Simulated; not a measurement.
Input and command of a calculation (plane waves; scalar-relativistic PAW potentials unless the input names others):

```yaml
crystal:
  lattice:
    - [-1.2324898335, -2.1347350114, 0.0]
    - [1.2324898335, -2.1347350114, 0.0]
    - [0.0, 0.0, 14.2268657407]
  atoms:
    - { symbol: C, position: [1.0, 1.0, 0.8288251182] }
    - { symbol: C, position: [1.0, 1.0, 0.3551836997] }
    - { symbol: C, position: [0.0, 0.0, 0.1183629905] }
    - { symbol: C, position: [0.0, 0.0, 0.592004409] }
    - { symbol: C, position: [0.6666666667, 0.6666666667, 0.8288251182] }
    - { symbol: C, position: [0.6666666667, 0.6666666667, 0.3551836997] }
    - { symbol: C, position: [0.3333333333, 0.3333333333, 0.1183629905] }
    - { symbol: C, position: [0.3333333333, 0.3333333333, 0.592004409] }
basis:
  ecutwfc: 420
kpoints:
  mp_grid: { grid: [22, 22, 4] }
hamiltonian:
  xc: pbe
  dispersion: d3bj
scf:
  occupations: { method: gaussian, width: 0.15 }
  max_iter: 5
output:
  forces: true
  eigenvalues: true
  stress: true
```

```bash
dft run input.yaml --threads 2 --pin off --max-ram 5120MiB --backend cpu --events-out ev --progress --plain --runs-dir out
```

Abridged log:
```
Basis set: ecut = 420 eV, 1385 PW (Γ), exchange–correlation on 36×36×192 points (8 copies of the dense FFT grid, shifted against one another)
Bands: 24, of which v1, the nominal top of the filled ones, is band 16 counted from 1 (15 counted from 0)
Symmetry: 12 space group operations
k-points: 196 of 1936
SCF iter   1: F=—  HF=-2008.643990 eV  |F-HF|=—  |Δ(HF+E_count)|=         —  Δρ=3.08e-3  dr2=7.45e-3  ethr=1.77e-3  ⟨swp⟩=5.7  Hψ=22939  notcnv=0
SCF iter   2: F=—  HF=-2008.643482 eV  |F-HF|=—  |Δ(HF+E_count)|=   5.08e-4  Δρ=1.28e-3  dr2=8.86e-4  ethr=2.33e-5  ⟨swp⟩=2.5  Hψ=9437  notcnv=0
SCF iter   3: F=—  HF=-2008.644006 eV  |F-HF|=—  |Δ(HF+E_count)|=   5.25e-4  Δρ=5.56e-4  dr2=4.35e-4  ethr=2.77e-6  ⟨swp⟩=6.6  Hψ=29598  notcnv=0
SCF iter   4: F=—  HF=-2008.643963 eV  |F-HF|=—  |Δ(HF+E_count)|=   4.32e-5  Δρ=2.57e-4  dr2=1.72e-5  ethr=1.36e-6  ⟨swp⟩=5.1  Hψ=25054  notcnv=0
SCF iter   5: F=—  HF=-2008.644012 eV  |F-HF|=—  |Δ(HF+E_count)|=   4.84e-5  Δρ=9.08e-5  dr2=1.01e-5  ethr=5.37e-8  ⟨swp⟩=4.1  Hψ=18430  notcnv=0
```

Q: Find the fault.

A: The fault is too few SCF iterations (scf.max_iter: not typed → 5, the first being the value of the sound run). Setting it back cures it. The log, from which this was withheld above, says: «Error: did not converge after 5 iterations: dr2 = 1.01e-5 (threshold 1.00e-7), under the density mixer `msr1`, which `scf.mixing.algorithm: auto` chose by the deck's other keys (type `scf.mixing.algorithm: msr1` to keep it); raise `scf.max_iter`, which need not help a stalled SCF, or adjust the mixing (`scf.mixing`) or, under a smearing, its width (`scf.occupations.width` …» The run stopped without converging. A reference run from the same start on usual settings converged with pressure -0.12 GPa, largest force 0.038 eV/Å, gap on the mesh 0.37 eV.

It took 9.6 s on 2 threads of Arm Neoverse V1 (shared host), peak memory 0.48 GiB.